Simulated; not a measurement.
NaIn:

```
In Na
1.0
     0.00000    3.65600    3.65600
     3.65600    0.00000    3.65600
     3.65600    3.65600    0.00000
In Na
2 2
Direct
  0.25000 0.25000 0.25000
  0.00000 0.00000 0.00000
  0.75000 0.75000 0.75000
  0.50000 0.50000 0.50000
```

- Program: an electronic-structure code
- Task: single point
- Functional: PBE
- Potentials or basis: built-in PAW
- Cutoff: 420 eV (not typed: the program's choice for these potentials)
- k mesh: 6 × 6 × 6
- Occupations: fermi-dirac, width 0.05 eV
- Spin: no spin polarisation

On this cell: pressure 1.8 GPa; largest force zero by symmetry; band gap on the k mesh none (metal or under the smearing width).

The same run follows on a disturbed copy (atoms moved at random, drawn with an rms of 0.05 Å):

```
In Na
1.0
     0.00000    3.65600    3.65600
     3.65600    0.00000    3.65600
     3.65600    3.65600    0.00000
In Na
2 2
Direct
  0.24213 0.25533 0.25827
  0.99914 0.00358 0.99562
  0.75095 0.76252 0.74131
  0.49210 0.50670 0.49615
```

Task: What does the disturbed cell give?

Result: The energy (extrapolated to zero smearing) moves by +1.9 meV/atom; pressure 1.9 GPa; largest force 0.168 eV/Å; band gap on the k mesh none (metal or under the smearing width).

Forces on the atoms (eV/Å):
```
In  -0.133 -0.089  0.049
In   0.104  0.023  0.002
Na  -0.009  0.006 -0.089
Na   0.038  0.061  0.038
```

Stress tensor (GPa, compression positive):
```
1.85 0.04 0.03
0.04 1.89 0.05
0.03 0.05 1.89
```

Run times: of two timed runs behind this (PBE single point; inputs of 4 atoms), the shorter needed 0.86 s of wall time and the longer 6.8 s, on 2 threads of Intel Xeon Platinum 8581C (Emerald Rapids). Launch command: `dft run input.yaml --threads 2 --pin off --max-ram 5120MiB --backend cpu --events-out ev --progress --plain --runs-dir out`. The hosts were shared with other jobs. The program was a development build.
